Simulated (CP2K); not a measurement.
Wanted: the native input for a CP2K 2026.2 run.

```yaml
Task: single point
Functional: PBE
Potentials_or_basis: POTENTIAL_UZH V GTH-PBE-q13; TZVP-MOLOPT-PBE-GTH basis
Density_cutoff: 6123 eV
k_mesh: 12 × 12 × 12
Occupations: fermi-dirac, width 0.05 eV
Spin: collinear spin, ferromagnetic start
Starting_moments: "[2.0] μB"
SCF_solver: diagonalisation with k points
Quickstep_method: GPW
EPS_DEFAULT: 1.0E-10
EPS_SCF: 1.0E-6
MAX_SCF: 150
SCF_GUESS: ATOMIC
k_points_reduced_by_the_point_group: yes
Mesh_centred_on_Gamma: yes
CHOLESKY: OFF
EPS_EIGVAL: 1.0E-7
MIXING_METHOD: PULAY_MIXING
MIXING_ALPHA: 0.4
NBUFFER: 6
NGRIDS: 4
Basis_sets: V TZVP-MOLOPT-PBE-GTH-q13
Potentials: V GTH-PBE-q13 of POTENTIAL_UZH
MULTIPLICITY_of_the_start: 4
ADDED_MOS: "[11, 14]"
REL_CUTOFF_Ry: 60 Ry
MIXING_BETA_1/bohr: 1.5 1/bohr
CUTOFF_of_the_grids: 450 Ry
```

V:

```
V
1.0
     2.66472    0.00000    0.00000
    -0.79817    2.46897    0.00000
    -0.92946   -1.20816    2.11140
V
1
Direct
  0.01027 0.00456 0.99881
```

The cell isn't the ideal one: cell strained at random at fixed volume.

The input as run:

v_scf.inp

```
&GLOBAL
  PROJECT v_scf
  RUN_TYPE ENERGY_FORCE
  PRINT_LEVEL LOW
&END GLOBAL
&FORCE_EVAL
  METHOD QS
  STRESS_TENSOR ANALYTICAL
  &DFT
    BASIS_SET_FILE_NAME BASIS_MOLOPT_UZH
    POTENTIAL_FILE_NAME POTENTIAL_UZH
    UKS T
    MULTIPLICITY 4
    &MGRID
      CUTOFF 450
      REL_CUTOFF 60
      NGRIDS 4
    &END MGRID
    &QS
      METHOD GPW
      EPS_DEFAULT 1.0E-10
    &END QS
    &KPOINTS
      SCHEME MONKHORST-PACK 12 12 12
      GAMMA_CENTERED T
      SYMMETRY T
      SYMMETRY_BACKEND SPGLIB
    &END KPOINTS
    &SCF
      SCF_GUESS ATOMIC
      EPS_SCF 1.0E-6
      MAX_SCF 150
      ADDED_MOS 11 14
      CHOLESKY OFF
      EPS_EIGVAL 1.0E-7
      &DIAGONALIZATION ON
        ALGORITHM STANDARD
      &END DIAGONALIZATION
      &MIXING ON
        METHOD PULAY_MIXING
        ALPHA 0.4
        BETA 1.5
        NBUFFER 6
      &END MIXING
      &SMEAR ON
        METHOD FERMI_DIRAC
        ELECTRONIC_TEMPERATURE 580.23
      &END SMEAR
    &END SCF
    &XC
      &XC_FUNCTIONAL PBE
      &END XC_FUNCTIONAL
    &END XC
    &PRINT
      &KPOINTS ON
      &END KPOINTS
      &MULLIKEN ON
      &END MULLIKEN
      &MO ON
        ENERGIES T
        OCCUPATION_NUMBERS T
        &EACH
          QS_SCF 0
        &END EACH
        ADD_LAST NUMERIC
      &END MO
      &LOWDIN ON
      &END LOWDIN
      &HIRSHFELD ON
        SHAPE_FUNCTION DENSITY
      &END HIRSHFELD
    &END PRINT
  &END DFT
  &SUBSYS
    &CELL
      ABC 2.6647213254 2.5947831603 2.6041416398
      ALPHA_BETA_GAMMA 109.3691436359 110.9108907699 107.9150142594
      PERIODIC XYZ
    &END CELL
    &COORD
      SCALED
      V   0.0102680000 0.0045550000 -0.0011910000
    &END COORD
    &KIND V
      BASIS_SET TZVP-MOLOPT-PBE-GTH-q13
      POTENTIAL GTH-PBE-q13
      MAGNETIZATION 2.0
    &END KIND
    &PRINT
      &ATOMIC_COORDINATES ON
      &END ATOMIC_COORDINATES
      &CELL ON
      &END CELL
    &END PRINT
  &END SUBSYS
  &PRINT
    &FORCES ON
    &END FORCES
    &STRESS_TENSOR ON
    &END STRESS_TENSOR
  &END PRINT
&END FORCE_EVAL
```

Potentials or basis: POTENTIAL_UZH V GTH-PBE-q13; TZVP-MOLOPT-PBE-GTH basis.

Run with:

```sh
$ OMP_NUM_THREADS=2 cp2k.psmp -i v_scf.inp -o v_scf.out
```

Results of the run:

- Pressure: -4.6 GPa
- Net moment: 0.00 μB per cell
- Absolute moment: 0.00 μB per cell

Caveat: the basis of atomic orbitals isn't converged, which shifts pressures, moduli and gaps.

Wall time 7.7 min on 2 threads of Arm Neoverse V2, with other jobs on the host, peak memory 0.48 GiB.
